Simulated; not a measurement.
Runs of the program on Ta2Se. The structure is tetragonal, space group P4/nmm (No. 129). The conventional cell has a = 3.375 Å, b = 3.375 Å, c = 9.832 Å, α = 90.00°, β = 90.00°, γ = 90.00°. Ta (site symmetry 4mm) is surrounded by 9 Ta at 2.83 to 3.17 Å and 1 Se at 2.84 Å. Around Ta (site symmetry 4mm) lie 4 Se at 2.67 Å and 4 Ta at 2.90 Å. Around Se (site symmetry 4mm) lie 5 Ta at 2.67 to 2.84 Å.

```csv
task,level,spin,cell,k mesh,cutoff (eV),points for each segment of the path,gap on the mesh (eV),pressure (GPa),relaxed volume (Å³/atom),largest force (eV/Å)
band structure,PBEsol,"SOC, no magnetisation",as given,8 × 8 × 3,420,14,none,-2.9,-,0.15
relaxation of cell and atoms,LDA,off,relaxed,8 × 8 × 3,420,-,none,0.0,(b),-
density of states,PBEsol,off,as given,8 × 8 × 4,420,-,none,-2.9,-,0.19
band structure,LDA,off,as given,8 × 8 × 3,420,14,none,-6.7,-,0.31
band structure,r2SCAN,off,as given,8 × 8 × 3,500,14,none,(a),-,0.15
relaxation of cell and atoms,r2SCAN,off,relaxed,8 × 8 × 3,500,-,none,0.0,19.46,-
```

Alike in all rows: potentials or basis built-in PAW; smearing fermi-dirac 0.05 eV.

Q: Fill in the values left out.

A: (a) 0.7; (b) 17.96.

Caveats: the PAW data sets come from PBE, with cores solved anew for the run's functional, which leaves a small shift of forces and pressure; the plane-wave basis is chosen anew once the cell has moved, so the energies of steps on either side of that aren't comparable (some runs); spin-orbit coupling is left out, which moves the levels of the heavy elements (some runs).

A k mesh can miss the band edges, and rows without SOC leave out spin-orbit coupling on Se, Ta.

A gap of «none» marks a metal or a gap under the smearing width.

Run times: 6 timed runs behind this (inputs of 6 atoms) needed 26 s to 4.8 min of wall time each (median 68 s), on 2 threads of Intel Xeon at 2.5 GHz (Skylake/Cascade Lake). Among them: LDA band structure, 37 s; r2SCAN band structure, 48 s; LDA cell relaxation, 88 s; r2SCAN cell relaxation, 3.5 min; PBEsol band structure with spin-orbit coupling, 4.8 min. This isn't a like-for-like benchmark. The hosts were shared with other jobs. The program was a development build.
